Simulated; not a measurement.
The system is Si.

```
Si
1.0
    -1.62691    1.62691    1.32033
     1.62691   -1.62691    1.32033
     1.62691    1.62691   -1.32033
Si
1
Direct
  0.00000 0.00000 0.00000
```

This isn't the form of Si at room conditions, which is diamond.

```yaml
Program: an electronic-structure code
Task: relaxation of cell and atoms
Functional: BLYP
Potentials_or_basis: built-in PAW
Cutoff: "420 eV (not typed: the program's choice for these potentials)"
k_mesh: 13 × 13 × 13
Occupations: fermi-dirac, width 0.05 eV
Spin: no spin polarisation
```

At the start: volume 13.98 Å³/atom.

Q: Where does the relaxation end?

A: It ends after 8 steps and the volume is 16.57 Å³/atom (+18.5 %); space group I4/mmm (No. 139, to 0.05 Å).

The path:
```
step  energy change (eV)  largest force (eV/Å)  volume (Å³)
   1              0.0000                0.0000        13.98
   2             -0.0726                0.0000        15.23
   3             -0.0901                0.0000        16.22
   4             -0.0908                0.0000        16.42
   5             -0.0909                0.0000        16.52
   6             -0.0927                0.0000        16.52
   7             -0.0927                0.0000        16.57
   8             -0.0927                0.0000        16.57
```

Final structure:
```yaml
crystal:
  lattice:
    - [-1.76566, 1.76566, 1.32888]
    - [1.76566, -1.76566, 1.32888]
    - [1.76566, 1.76566, -1.32888]
  atoms:
    - { symbol: Si, position: [0.00000, 0.00000, 0.00000] }
```

Caveat: the volume moved by over 15 %; the plane-wave basis is chosen anew once the cell has moved, so the energies of steps on either side of that aren't comparable; the PAW data sets come from PBE, with cores solved anew for the run's functional, which leaves a small shift of forces and pressure.

Timing: the BLYP cell relaxation behind this needed 6.9 s (wall time) on 2 threads of Arm Neoverse V2, with a peak memory of 0.29 GiB. Launch command: `dft run input.yaml --threads 2 --pin off --max-ram 5632MiB --backend cpu --events-out ev --progress --plain --runs-dir out`. The host was shared with other jobs. The program was a development build.
